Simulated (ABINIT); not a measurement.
The system is EuZn.

```xyz
2
Lattice="3.8080 0.0000 0.0000 0.0000 3.8080 0.0000 0.0000 0.0000 3.8080" Properties=species:S:1:pos:R:3 pbc="T T T"
Eu    0.0000    0.0000    0.0000
Zn    1.9040    1.9040    1.9040
```

```yaml
Program: ABINIT 10.8.3 (patched build)
Task: relaxation of cell and atoms
Functional: LDA
Potentials_or_basis: JTH PAW LDA v2.0
Cutoff: 599 eV
k_mesh: 5 × 5 × 5
Occupations: fermi-dirac, width 0.05 eV
Spin: collinear spin, ferromagnetic start
Starting_moments: "[7.0, 0.0] μB"
Hubbard_terms: Eu f U = 5 eV
```

At the start: pressure -4.2 GPa; volume 27.61 Å³/atom.

Q: Where does the relaxation end?

A: Over 5 steps the energy falls by 51.3 meV/atom and the volume is 24.16 Å³/atom (-12.5 %); space group Pm-3m (No. 221, to 0.05 Å); moment 7.16 μB per cell.

The path:
```csv
step,energy change (eV),largest force (eV/Å),pressure (GPa),volume (Å³)
1,0.0000,0.0000,-4.23,55.22
2,-0.0181,0.0000,-3.92,54.51
3,-0.0989,0.0000,1.06,47.20
4,-0.1024,0.0000,-0.18,48.53
5,-0.1025,0.0000,0.00,48.33
```

Final structure:
```cif
data_structure
_symmetry_space_group_name_H-M 'P 1'
_symmetry_Int_Tables_number 1
_cell_length_a 3.6425
_cell_length_b 3.6425
_cell_length_c 3.6425
_cell_angle_alpha 90.000
_cell_angle_beta 90.000
_cell_angle_gamma 90.000
_cell_volume 48.33
loop_
_atom_site_label
_atom_site_type_symbol
_atom_site_fract_x
_atom_site_fract_y
_atom_site_fract_z
_atom_site_occupancy
Eu1 Eu 0.00000 0.00000 0.00000 1
Zn1 Zn 0.50000 0.50000 0.50000 1
```

Caveat: the volume moved by -12 % from the deposited cell, more than functionals usually miss.

The LDA+U cell relaxation behind this (2 atoms in its input) needed 6.1 min of wall time on one thread of Arm Neoverse V1. The command was `abinit run.abi > log 2>&1`. The host was shared with other jobs, which can slow a run.
